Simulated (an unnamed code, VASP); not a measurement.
MgZnO2 in VASP and in the unnamed code

```
Mg Zn O
1.0
     3.27288    0.00000    0.00000
    -1.63644    2.83439    0.00000
     0.00000    0.00000    5.31365
Mg Zn O
1 1 2
Direct
  0.33333 0.66667 0.50451
  0.66667 0.33333 0.99598
  0.33333 0.66667 0.88563
  0.66667 0.33333 0.38588
```

Alike in both runs: task single point; functional PBE; k mesh 9 × 9 × 6; occupations gaussian, width 0.02 eV; no spin polarisation.

```csv
,VASP,unnamed code
version,VASP 6.6.1,unnamed code
potentials or method,"VASP PAW PBE potentials, release 64 (Mg, Zn, O)","scalar-relativistic, plane waves, PAW"
plane-wave cutoff (eV),520,420
valence electrons in the cell,26,34
```

|  | VASP | unnamed code | unnamed code less VASP |
| --- | --- | --- | --- |
| gap on the k mesh at the Fermi level (eV) | 1.69 | 1.71 | +0.017 |
| least direct gap on the mesh (eV) | 1.69 | 1.71 | +0.017 |
| pressure (GPa) | 0.0 | -0.3 | -0.24 |
| largest component of the traceless stress (GPa) | 3.94 | 3.79 | -0.150 |
| rms of the force components (eV/Å) | 0.289 | 0.274 | -0.0152 |

Atom by atom the forces differ by 0.026 eV/Å (rms over components). The functional is the same, so the differences come from potentials, cutoffs and numerics. The two sets of potentials don't hold the same shells in valence.

Caveats: an odd mesh through Γ misses points on the zone boundary, where band edges often lie.

How long it took:

|  | VASP | unnamed code |
| --- | --- | --- |
| wall time | not given | 4.9 s |
| run on | 1 core | 1 thread |
| processor | Intel Xeon Platinum 8488C (Sapphire Rapids) | not recorded |
| launch command | `mpirun -np 1 vasp_std > vasp.out` | `dft run input.yaml --threads 1 --pin off --max-ram 1331MiB --backend cpu --events-out ev --progress --plain --runs-dir out` |

Each time is that of a single run on a shared host, so it is rough. A time includes anything else that the run computed. The unnamed code was a development build. These times show the scale of the cost.
